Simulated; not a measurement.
## B as a substitutional atom in several crystals

Calculated with a plane-wave PAW code (scalar-relativistic, PAW set soft_2), not measured. Atoms are relaxed in small periodic supercells at the host's cell. Distances are those to the atoms of the nearest element, out to 1.25 times the shortest (mean and range); atoms of other elements can lie among them. They are left out where the atom moved off its site or the cell is too small to hold the shell. Moments under 0.05 μB aren't shown.

```csv
host,gap of the host (eV),method,host atoms,moment on the added atom (μB),"nearest element, host → defect (Å)",notes
"ZnSe (group 216), on Zn",1.2,PBEsol,32,0.05,4 Se: 2.44 → 2.17,a
"ZnSe (group 216), on Zn",1.2,PBE,32,–,4 Se: 2.48 → 2.19,a
"GaAs (group 216), on Ga",0.4,PBEsol,32,–,4 As: 2.45 → 2.16,–
"GaAs (group 216), on Ga",0.2,PBE,32,–,4 As: 2.49 → 2.19,–
```

Notes: a, the neutral cell holds a carrier in a band of the host.

Caveats: a small atom held on a large site by symmetry is probably on a saddle, so no energy is given; atoms kept the symmetry of the start, so a distorted state could lie lower; small cells.

Timing: 19 of the runs behind this took 1.2 s to 2.3 min of wall time each (median 9.5 s), on 8 threads of Arm Neoverse V1. The machines were shared with other jobs. The program was a development build.
